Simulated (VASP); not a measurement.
BaNi2P2:

```
Ba Ni P
1.0
    -1.95475    1.95475    6.04113
     1.95475   -1.95475    6.04113
     1.95475    1.95475   -6.04113
Ba Ni P
1 2 2
Direct
  0.00000 0.00000 0.00000
  0.75000 0.25000 0.50000
  0.25000 0.75000 0.50000
  0.66077 0.66077 0.00000
  0.33923 0.33923 0.00000
```

The cell is a database's computed one.

* Program: VASP 6.6.1
* Task: relaxation of cell and atoms
* Functional: PBEsol
* Potentials or basis: VASP PAW PBE potentials, release 64 (Ba_sv, Ni, P)
* Cutoff: 600 eV
* k mesh: 12 × 12 × 12
* Occupations: gaussian, width 0.1 eV
* Spin: no spin polarisation

At the start: pressure -2.4 GPa; volume 18.47 Å³/atom.

Question: Where does the relaxation end?

Answer: Over 7 steps the energy falls by 5.7 meV/atom and the volume is 17.84 Å³/atom (-3.4 %); space group I4/mmm (No. 139, to 0.05 Å).

The path:
| step | energy change (eV) | largest force (eV/Å) | pressure (GPa) | volume (Å³) |
| --- | --- | --- | --- | --- |
| 1 | 0.0000 | 0.0959 | -2.35 | 92.33 |
| 2 | -0.0134 | 0.3986 | 1.61 | 88.76 |
| 3 | -0.0184 | 0.2922 | 0.19 | 89.96 |
| 4 | -0.0256 | 0.1572 | 0.12 | 89.58 |
| 5 | -0.0284 | 0.0059 | 0.07 | 89.16 |
| 6 | -0.0284 | 0.0048 | -0.09 | 89.28 |
| 7 | -0.0284 | 0.0009 | 0.00 | 89.22 |

Final structure:
```
CELL_PARAMETERS angstrom
-1.94065 1.94065 5.92224
1.94065 -1.94065 5.92224
1.94065 1.94065 -5.92224
ATOMIC_POSITIONS crystal
Ba 0.00000 0.00000 0.00000
Ni 0.75000 0.25000 0.50000
Ni 0.25000 0.75000 0.50000
P 0.65803 0.65803 0.00000
P 0.34197 0.34197 0.00000
```

Caveat: the PAW data sets were made with another functional, which shifts forces and pressure a little.

The PBEsol cell relaxation behind this (5 atoms in its input) took 69 min (wall time) on one MPI rank of Intel Xeon Platinum 8488C (Sapphire Rapids). Command: `mpirun -np 1 vasp_std > vasp.out`. The host was shared with other jobs, which can slow a run.
